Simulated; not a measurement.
# EuGe2 (P-3m1): notebook, part 2 of 2

### 3 Density of states, r2SCAN+U, collinear spin, ferromagnetic start

input.yaml reads:

```yaml
crystal:
  lattice:
    - [4.3582518841, 0.0, 0.0]
    - [-2.179125942, 3.7743568477, 0.0]
    - [0.0, 0.0, 4.29062733]
  atoms:
    - { symbol: Eu, position: [0.0, 0.0, 0.0], spin: 7.0 }
    - { symbol: Ge, position: [0.3333333333, 0.6666666667, 0.48426707] }
    - { symbol: Ge, position: [0.6666666667, 0.3333333333, 0.51573293] }
hamiltonian:
  xc: r2scan
  pseudopotentials: { kind: paw }
  hubbard: { sites: [{ species: Eu, l: f, u_eff: 4.0 }] }
magnetization:
  spin_polarized: true
kpoints:
  mp_grid: { grid: [5, 5, 5] }
scf:
  occupations: { method: fermi_dirac, width: 0.05 }
  n_extra_bands: 7
output:
  forces: true
  stress: true
  eigenvalues: true
  dos: { projected: false, de: 0.05, nscf_kmesh: { grid: [8, 8, 8] } }
```

Potentials or basis: built-in PAW.

The run is started by

```bash
> dft run input.yaml --threads 2 --pin off --max-ram 5632MiB --backend cpu --events-out ev --progress --plain --runs-dir out
```

The program printed:

```text
Warning: the band count 30 (scf.n_extra_bands) hosts the net moment |M| = 7.0000 μB (N_el = 45) but caps the reachable moment at 2·n_bands − N_el = 15.0000 μB, below the 32 bands that the automatic rule leaves for it — a moment growing past the seed, or the majority channel's smearing tail, pins there with fewer empty majority states than that count leaves; raise or omit scf.n_extra_bands unless the cap is intended
Warning: RAYON_NUM_THREADS=2 ignored (pool sized by the plan → 2); use --threads N
Eu: projections on atomic orbitals take those of the free atom [Kr 4d10] 4f7 5s2 5p6 5d0 6s2, of charge +0.00 (hamiltonian.pseudopotentials.projection_atoms); the dataset's partial waves leave at most 1.0e-3 of an orbital's norm unspanned inside its sphere
Ge: projections on atomic orbitals take those of the free atom [Ar] 3d10 4s2 4p2, of charge +0.00 (hamiltonian.pseudopotentials.projection_atoms); the dataset's partial waves leave at most 1.2e-6 of an orbital's norm unspanned inside its sphere
scf.n_extra_bands = 7 over 23 filled bands (N_el = 45.0): the run solves 30 bands
Engine: dft, x86_64-unknown-linux-gnu
Pseudopotentials: kind: paw
Pseudopotential: Eu, paw, valence charge 17, recommended cutoff 500 eV (meta_gga), Eu.paw
Pseudopotential: Ge, paw, valence charge 14, recommended cutoff 500 eV (meta_gga), Ge.paw
Functional definition: r2SCAN
  parameter k0 = 0.174
  parameter k1 = 0.065
  parameter a1 = 4.9479
  exchange = r2scan_x(k0 = k0, k1 = k1, a1 = a1)
  correlation = r2scan_c
Crystal: 3 atoms, lattice volume = 70.579 Å³
Basis set: ecut = 500 eV, 1797 PW (Γ), exchange–correlation on 128×128×128 points (64 copies of the dense FFT grid, shifted against one another)
Bands: 30, of which v1, the nominal top of the filled ones, is band 23 counted from 1 (22 counted from 0)
Symmetry: 12 space group operations
Space group: P-3m1 (ITA 164), of the structure as read, at distance tolerance 4.1e-5 Å
Magnetic group: BNS 164.85 (UNI 1315), of the structure as read, at distance tolerance 4.1e-5 Å
k-points: 19 of 125
Non-local potential: Eu, projectors of the file, l = 0: 3, l = 1: 2, l = 2: 2, l = 3: 3
Non-local potential: Ge, projectors of the file, l = 0: 2, l = 1: 2, l = 2: 3, l = 3: 1
PAW form: soft (Blöchl's): semilocal exchange-correlation on the pseudo side does not see the compensation charge
PAW frozen core: Eu, regenerated for the run's functional (the file was generated under x = pbe(κ = 0.804, μ = 0.2195149727645171), c = pbe(β = 0.06672455060314922))
PAW frozen core: Ge, regenerated for the run's functional (the file was generated under x = pbe(κ = 0.804, μ = 0.2195149727645171), c = pbe(β = 0.06672455060314922))
PAW one-centre angular grid: Eu, 2702 points (default); XC on 160 Gauss nodes
PAW one-centre angular grid: Ge, 590 points (default); XC on 160 Gauss nodes
Initial density: superposition of atomic densities (chi_scale 0.1, normalization cell)
[... 21 lines left out ...]
SCF iter  15: F=—  HF=-17387.454393 eV  |F-HF|=—  |Δ(HF+E_count)|=   5.48e-4  Δρ=1.91e-5 (↑1.91e-5 ↓9.42e-6)  dr2=8.80e-7  dr2_τ=3.08e-9  dr2_m=4.35e-8  M=7.016 μB ∫|m|=7.143 μB  β_m=1.20  ethr=4.20e-9  ⟨swp⟩=3.0  Hψ=2790  notcnv=0  defer=60  κ⁻¹=2.7e-4(r=6)
SCF iter  16: F=—  HF=-17387.454384 eV  |F-HF|=—  |Δ(HF+E_count)|=   8.82e-6  Δρ=8.88e-6 (↑8.88e-6 ↓7.86e-6)  dr2=4.45e-7  dr2_τ=3.62e-9  dr2_m=7.49e-10  M=7.016 μB ∫|m|=7.143 μB  β_m=1.20  ethr=1.95e-9  ⟨swp⟩=2.0  Hψ=1930  notcnv=0  defer=60  κ⁻¹=2.2e-4(r=7)
SCF iter  17: F=—  HF=-17387.454377 eV  |F-HF|=—  |Δ(HF+E_count)|=   7.40e-6  Δρ=1.51e-5 (↑1.51e-5 ↓7.21e-6)  dr2=8.29e-8  dr2_τ=1.92e-8  dr2_m=6.54e-8  M=7.016 μB ∫|m|=7.143 μB  β_m=1.20  ethr=2.22e-10  ⟨swp⟩=9.1  Hψ=6395  notcnv=0  κ⁻¹=1.5e-5(r=8)
SCF iter  18: F=—  HF=-17387.454389 eV  |F-HF|=—  |Δ(HF+E_count)|=   1.20e-5  Δρ=7.51e-6 (↑7.51e-6 ↓2.41e-6)  dr2=2.36e-8  dr2_τ=2.53e-9  dr2_m=1.31e-8  M=7.016 μB ∫|m|=7.143 μB  β_m=1.20  ethr=1.84e-10  ⟨swp⟩=6.4  Hψ=4971  notcnv=0  κ⁻¹=5.5e-6(r=8)
SCF iter  19: F=—  HF=-17387.454392 eV  |F-HF|=—  |Δ(HF+E_count)|=   3.72e-6  Δρ=1.15e-6 (↑1.15e-6 ↓1.07e-6)  dr2=1.70e-9  dr2_τ=1.55e-10  dr2_m=4.13e-10  M=7.016 μB ∫|m|=7.143 μB  β_m=1.20  ethr=5.25e-11  ⟨swp⟩=5.9  Hψ=4729  notcnv=0  κ⁻¹=1.4e-5(r=8)
SCF iter  20: F=—  HF=-17387.454392 eV  |F-HF|=—  |Δ(HF+E_count)|=   7.98e-8  Δρ=7.27e-7 (↑5.26e-7 ↓7.27e-7)  dr2=8.04e-10  dr2_τ=8.23e-11  dr2_m=7.55e-11  M=7.016 μB ∫|m|=7.143 μB  β_m=1.20  ethr=3.78e-12  ⟨swp⟩=4.6  Hψ=4093  notcnv=0  κ⁻¹=6.3e-5(r=8)
SCF iter  21: F=—  HF=-17387.454392 eV  |F-HF|=—  |Δ(HF+E_count)|=   1.20e-7  Δρ=5.64e-7 (↑5.41e-7 ↓5.64e-7)  dr2=2.29e-10  dr2_τ=8.68e-11  dr2_m=1.39e-10  M=7.016 μB ∫|m|=7.143 μB  β_m=1.20  ethr=1.79e-12  ⟨swp⟩=3.5  Hψ=3006  notcnv=0  κ⁻¹=8.4e-6(r=8)
SCF iter  22: F=-17387.454392 eV  HF=-17387.454392 eV  |F-HF|=2.55e-9  |Δ(HF+E_count)|=   8.19e-8  Δρ=1.91e-7 (↑1.53e-7 ↓1.91e-7)  dr2=4.89e-11  dr2_τ=2.12e-12  dr2_m=1.55e-12  M=7.016 μB ∫|m|=7.143 μB  ethr=1.00e-12  ⟨swp⟩=4.2  Hψ=3466  notcnv=0
SCF 1 converged in 22 iterations: F = -17387.454392 eV  dr2 = 4.89e-11
this state was not tested for a lower state beside it, because the mixer in use, unlike msr1, does not test its closes by its own steps (another_mixer; see scf.mixing.algorithm and scf.lower_state_search)
NSCF: frozen V_eff on 65 k-points
SCF converged after 22 iterations
Magnetization: 7.0157 μB (26.0078 up, 18.9922 down)
Absolute magnetization: 7.1412 μB (∫|ρ↑−ρ↓|, with the PAW one-centre terms)
Spin contamination: 0.0343 ħ² per cell (⟨S²⟩ above its minimum at these occupations)
Per-site moments (μB) at R_I (Å): [(6.910287026605118, 1.3460871502829124), (-0.02268671813022597, 1.0394411022593135), (-0.02268671813022618, 1.0394411022593135)]
Free energy (F): -17387.454392 eV
Harris-Foulkes:  -17387.454392 eV  (|F-HF|=2.55e-9)
Internal energy: -17387.445836 eV  (E = F + TS)
E sigma→0 (E₀):  -17387.450114 eV
Entropy (-TS):   -0.008557 eV (-2.852 meV/atom)
Fermi energy:    11.288281 eV
--- Per-component energies (eV) ---
  E_band       = -252.398680
  E_kinetic    = 574.293803
  E_local      = -6451.306982  (includes V_loc(G=0)·N_el)
  E_nonlocal   = 1314.167624
  E_hartree    = 2767.959659
  E_xc         = -309.901346
  E_vxc        = -362.415912  (∫ρ·V_xc dr)
  E_hubbard    = 0.157449  (on-site DFT+U / exact-exchange correction)
  E_vhub       = -13.574066  (the Hubbard potential's part of the band-sum identity)
  E_paw        = -10475.266514  (= ΣΔE_a)
  E_vpaw       = -870.345635  (= ΣTr[D̂ρ^β])
  E_aug_tail   = 0.000031  (compensation charges beyond the density's cutoff)
  E_vtau       = 20.863052  (kinetic-family band-sum trace: ∫τ·v_τ [+ j·A + Jᵃ·Aᵃ] dr)
  E_ewald      = -4805.658771
  E_core_change = -1.890788  (= ΣΔE_core)
  E_smearing   = -0.008557  (= −TS)
  E_closure    = 0.000000  (closes the sum)
  Σ components = -17387.454392   (vs F -17387.454392, Δ=0.00e0)
--- Forces (eV/Å), atoms counted from 1 ---
  atom   1  Eu     0.00000000     0.00000000    -0.00000000
  atom   2  Ge     0.00000000    -0.00000000     0.03386937
  atom   3  Ge     0.00000000     0.00000000    -0.03386937
  max |Σ_I F_I| component: 1.11e-16 eV/Å
--- Stress (GPa, compression-positive) ---
        1.138171      -0.000000      -0.000000
       -0.000000       1.138171       0.000000
       -0.000000       0.000000       2.716258
  P = ⅓ Tr σ = 1.6642 GPa (16.642 kbar)
--- Band table (eV; the first three rows and the last of 38) ---
  k-point 0 ↑: bands = ["-30.8340", "-14.0133", "-14.0133", "-13.9555", "-13.9380", "-13.9380", "-13.9000", "-13.9000", "-13.8286", "-13.8286", "-13.7849", "-9.1064", "-9.0193", "-9.0193", "-1.0130", "7.9039", "8.5874", "8.5874", "9.0192", "9.6491", "9.6491", "9.7827", "9.7827", "9.8177", "10.0471", "10.3265", "11.2183", "13.5339", "13.5339", "15.0627"]
  k-point 1 ↑: bands = ["-30.8328", "-14.0134", "-14.0134", "-13.9546", "-13.9382", "-13.9382", "-13.8996", "-13.8996", "-13.8292", "-13.8292", "-13.7840", "-9.1664", "-9.0144", "-9.0144", "-0.7808", "7.6240", "8.3343", "8.6677", "8.6677", "9.6876", "9.6876", "9.8012", "9.8180", "9.9187", "9.9187", "9.9621", "12.4109", "12.4109", "12.7927", "14.9058"]
  k-point 2 ↑: bands = ["-30.8307", "-14.0134", "-14.0134", "-13.9533", "-13.9386", "-13.9386", "-13.8990", "-13.8990", "-13.8303", "-13.8303", "-13.7825", "-9.2603", "-9.0064", "-9.0064", "-0.3604", "6.3621", "8.6406", "8.7809", "8.7809", "9.6952", "9.7097", "9.7746", "9.7746", "9.8185", "10.2706", "10.2706", "11.4894", "11.4894", "13.5898", "13.5898"]
  k-point 18 ↓: bands = ["-27.1106", "-14.1233", "-14.0424", "-13.9916", "-13.9512", "-13.9042", "-13.8767", "-13.8231", "-13.8203", "-13.8135", "-13.7898", "-6.5782", "-6.5100", "-6.4138", "1.2900", "2.5560", "7.0972", "9.2534", "9.5432", "12.6006", "15.4732", "15.5959", "16.7812", "17.3112", "17.8991", "18.5792", "18.8405", "19.6855", "19.8998", "19.9370"]
Occupation matrices written to <dir>
```

occupation_matrices:

```text
# The occupation matrices of the corrected shells as a run of the program 0.0.0 ended. An entry of
# hamiltonian.hubbard.sites starts from them by `starting_ns: <path of this file>`, where that key's refused
[... 34 lines left out ...]
      - [2.4152864958788096e-19, -2.1693822586582625e-16, -1.0921852043371443e-5, 0.0023507208723583355, -1.4638623214136958e-20, -2.5184219979130288e-20, 9.755105993096502e-20]
      - [1.6551072270587264e-19, -1.0921852043371289e-5, 2.1712097802506406e-16, -1.1854133141066447e-19, 0.002350720872358335, 2.314789042102356e-20, 8.949286912959467e-20]
      - [-2.8349074929476736e-15, 1.6724537527069645e-19, -6.9334050634373e-21, -2.631359724213602e-20, 2.3430234736774993e-20, 0.0006182640796541004, 3.044171701150058e-14]
      - [-0.0001426697949136526, 1.3117073077390251e-20, 3.346286341264794e-19, 8.964541908992488e-20, 9.513975544462333e-20, 3.044171701150058e-14, 0.00215022689859097]
```

Run time: 19 s. Hardware: 2 threads of Intel Xeon Platinum 8488C (Sapphire Rapids), shared host; peak memory 0.68 GiB.

Results:

| Item | Value |
| --- | --- |
| Free energy | -17387.4544 eV |
| Pressure | 1.7 GPa |
| Largest force | 0.034 eV/Å |
| Band gap on the k mesh | none (metal or under the smearing width) |
| Net moment | 7.02 μB per cell |
| Absolute moment | 7.14 μB per cell |
| Site moments | Eu +6.91; Ge -0.02 μB |
| Density of states at the Fermi level | 1.07 states/eV per cell |

Forces in eV/Å, atoms in the order of the input:
```
Eu   0.000  0.000  0.000
Ge   0.000  0.000  0.034
Ge   0.000  0.000 -0.034
```

Stress tensor (GPa, compression positive):
```
1.14 0.00 0.00
0.00 1.14 0.00
0.00 0.00 2.72
```

States per cell in windows of 1 eV (zero at the Fermi level; states under -8 eV left out):
```
from (eV)    up  down
     -8.0  0.26  0.26
     -7.0  0.16  0.16
     -6.0  0.13  0.11
     -5.0  0.50  0.36
     -4.0  0.72  0.76
     -3.0  0.73  0.60
     -2.0  7.38  0.64
     -1.0  0.75  0.72
      0.0  0.68  0.57
      1.0  0.62  0.59
      2.0  0.69  0.57
      3.0  1.21  0.80
      4.0  0.76  1.26
      5.0  0.00  1.60
      6.0  0.00  1.42
      7.0  0.00  1.34
```

Eigenvalues of the final occupation matrices:
| site | spin | trace | eigenvalues |
| --- | --- | --- | --- |
| site 1 | 1 | 6.93 | 0.98 0.98 0.99 0.99 0.99 0.99 1.00 |
| site 1 | 2 | 0.01 | 0.00 0.00 0.00 0.00 0.00 0.00 0.00 |

Caveat: the magnetic or orbital state may not be the lowest; spin-orbit coupling is left out, which moves the levels of the heavy elements; the PAW data sets come from PBE, with cores solved anew for the run's functional, which leaves a small shift of forces and pressure.
